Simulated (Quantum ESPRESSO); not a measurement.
The system is GaAs.

```
CELL_PARAMETERS angstrom
3.99359 0.00000 0.00000
-1.99680 3.45855 0.00000
0.00000 0.00000 6.58611
ATOMIC_POSITIONS crystal
As 0.66667 0.33333 0.87402
As 0.33333 0.66667 0.37402
Ga 0.66667 0.33333 0.49998
Ga 0.33333 0.66667 0.99998
```

Measurements of this composition are mostly on another form, of space group No. 216.

A run of Quantum ESPRESSO 7.5 on this cell left the log below. Logs are shortened: lines on timing, memory, paths and dates and some standing lists are left out, and cuts for length are marked.

```text
This program is part of the open-source Quantum ESPRESSO suite
     for quantum simulation of materials; please cite
[... 9 lines left out ...]
     --------------------
     sticks:   dense  smooth     PW     G-vecs:    dense   smooth      PW
     Sum        1309    1309    367                63829    63829    9609

     Using Slab Decomposition

     bravais-lattice index     =            0
     lattice parameter (alat)  =       7.5468  a.u.
     unit-cell volume          =     613.8796 (a.u.)^3
     number of atoms/cell      =            4
     number of atomic types    =            2
     number of electrons       =        56.00
     number of Kohn-Sham states=           38
     kinetic-energy cutoff     =      84.0000  Ry
     charge density cutoff     =     336.0000  Ry
     scf convergence threshold =      8.0E-10
     mixing beta               =       0.5000
     number of iterations used =            8  plain     mixing
     energy convergence thresh.=      1.0E-05
     force convergence thresh. =      4.0E-04
     press convergence thresh. =      3.0E-01
     Exchange-correlation= PBESOL
                           (   1   4  10   8   0   0   0)
     nstep                     =           40

     celldm(1)=   7.546792  celldm(2)=   0.000000  celldm(3)=   0.000000
     celldm(4)=   0.000000  celldm(5)=   0.000000  celldm(6)=   0.000000

     crystal axes: (cart. coord. in units of alat)
               a(1) = (   1.000000   0.000000   0.000000 )
               a(2) = (  -0.500000   0.866025   0.000000 )
               a(3) = (   0.000000   0.000000   1.649170 )

     reciprocal axes: (cart. coord. in units 2 pi/alat)
               b(1) = (  1.000000  0.577350 -0.000000 )
               b(2) = (  0.000000  1.154701  0.000000 )
               b(3) = (  0.000000 -0.000000  0.606366 )

     PseudoPot. # 1 for As read from file:
     As.upf
     Pseudo is Norm-conserving + core correction, Zval = 15.0
     Generated using ONCVPSP code by D. R. Hamann
     Using radial grid of 1342 points,  6 beta functions with:
                l(1) =   0
                l(2) =   0
                l(3) =   1
                l(4) =   1
                l(5) =   2
                l(6) =   2

[... 1493 lines left out ...]
               a(2) = (  -0.499512   0.865180   0.000000 )
               a(3) = (  -0.000000  -0.000000   1.646526 )

     reciprocal axes: (cart. coord. in units 2 pi/alat)
               b(1) = (  1.000977  0.577914  0.000000 )
               b(2) = (  0.000000  1.155828  0.000000 )
               b(3) = ( -0.000000 -0.000000  0.607339 )

     PseudoPot. # 1 for As read from file:
     As.upf
     Pseudo is Norm-conserving + core correction, Zval = 15.0
     Generated using ONCVPSP code by D. R. Hamann
     Using radial grid of 1342 points,  6 beta functions with:
                l(1) =   0
                l(2) =   0
                l(3) =   1
                l(4) =   1
                l(5) =   2
                l(6) =   2

     PseudoPot. # 2 for Ga read from file:
     Ga.upf
     Pseudo is Norm-conserving + core correction, Zval = 13.0
     Generated using ONCVPSP code by D. R. Hamann
     Using radial grid of 1902 points,  6 beta functions with:
                l(1) =   0
                l(2) =   0
                l(3) =   1
                l(4) =   1
                l(5) =   2
                l(6) =   2

     atomic species   valence    mass     pseudopotential
     As               15.00    74.92160     As( 1.00)
     Ga               13.00    69.72300     Ga( 1.00)

     12 Sym. Ops. (no inversion) found ( 6 have fractional translation)

   Cartesian axes

     site n.     atom                  positions (alat units)
         1        As     tau(   1) = (   0.4995121   0.2883934   1.4390176  )
         2        As     tau(   2) = (  -0.0000000   0.5767869   0.6157544  )
         3        Ga     tau(   3) = (   0.4995121   0.2883934   0.8233098  )
         4        Ga     tau(   4) = (  -0.0000000   0.5767869   1.6465730  )

     number of k points=    30  Fermi-Dirac smearing, width (Ry)=  0.0037
                       cart. coord. in units 2pi/alat
        k(    1) = (   0.0000000   0.0000000   0.0000000), wk =   0.0078125
        k(    2) = (  -0.0000000  -0.0000000   0.1518348), wk =   0.0156250
        k(    3) = (   0.0000000   0.0000000  -0.3036696), wk =   0.0078125
        k(    4) = (   0.0000000   0.1444785   0.0000000), wk =   0.0468750
        k(    5) = (   0.0000000   0.1444785   0.1518348), wk =   0.0937500
        k(    6) = (   0.0000000   0.1444785  -0.3036696), wk =   0.0468750
[... 22 lines left out ...]
        k(   29) = (   0.2502442   0.5779142   0.1518348), wk =   0.0937500
        k(   30) = (   0.2502442   0.5779142  -0.3036696), wk =   0.0468750

     Dense  grid:    63571 G-vectors     FFT dimensions: (  45,  45,  80)

     Initial potential from superposition of free atoms

     starting charge      55.9947, renormalised to      56.0000
     Starting wfcs are   36 randomized atomic wfcs +    2 random wfcs

     Self-consistent Calculation

     iteration #  1     ecut=    84.00 Ry     beta= 0.50
     Davidson diagonalization with overlap
     c_bands:  1 eigenvalues not converged
     c_bands:  1 eigenvalues not converged
     c_bands:  1 eigenvalues not converged
     c_bands:  1 eigenvalues not converged
     c_bands:  1 eigenvalues not converged
     c_bands:  2 eigenvalues not converged
     c_bands:  1 eigenvalues not converged
     ethr =  1.00E-06,  avg # of iterations = 18.1
[... 339 lines left out ...]
          total   stress  (Ry/bohr**3)                   (kbar)     P=       -0.02
   0.00000003   0.00000000   0.00000000            0.00        0.00        0.00
   0.00000000   0.00000003   0.00000000            0.00        0.00        0.00
   0.00000000   0.00000000  -0.00000041            0.00        0.00       -0.06

=------------------------------------------------------------------------------=
   JOB DONE.
=------------------------------------------------------------------------------=
```

**Question.** Write the input and the command behind it.

**Answer.** Relaxation of cell and atoms with PBEsol, no spin polarisation. The files as run (others can give the same):

pw.in
```
&CONTROL
  calculation = 'vc-relax'
  prefix = 'pwscf'
  outdir = './tmp'
  pseudo_dir = './pseudo'
  tprnfor = .true.
  tstress = .true.
  disk_io = 'low'
  nstep = 40
  forc_conv_thr = 0.0004
  etot_conv_thr = 1d-05
/
&SYSTEM
  ibrav = 0
  A = 3.99359044
  nat = 4
  ntyp = 2
  ecutwfc = 84
  nbnd = 38
  occupations = 'smearing'
  smearing = 'fd'
  degauss = 0.00367493
/
&ELECTRONS
  conv_thr = 8d-10
  electron_maxstep = 120
  mixing_beta = 0.5
/
&IONS
  ion_dynamics = 'bfgs'
/
&CELL
  cell_dynamics = 'bfgs'
  press = 0
  press_conv_thr = 0.3
/
ATOMIC_SPECIES
As    74.9216 As.upf
Ga    69.7230 Ga.upf
CELL_PARAMETERS alat
   1.0000000008    0.0000000000    0.0000000000
  -0.5000000004    0.8660254045    0.0000000000
   0.0000000000    0.0000000000    1.6491699109
ATOMIC_POSITIONS alat
As     0.5000000005    0.2886751348    1.4414007239
As    -0.0000000001    0.5773502697    0.6168157685
Ga     0.5000000005    0.2886751348    0.8245587336
Ga    -0.0000000001    0.5773502697    1.6491436891
K_POINTS automatic
8 8 4 0 0 0
```

Potentials or basis: PseudoDojo 0.4.1 SR PBEsol standard.
Command:
```console
$ OMP_NUM_THREADS=1 pw.x -in pw.in > pw.out
```

Timing: the PBEsol cell relaxation behind this (4 atoms in its input) took 10 min of wall time on one thread of Arm Neoverse V1. The host was shared with other jobs.
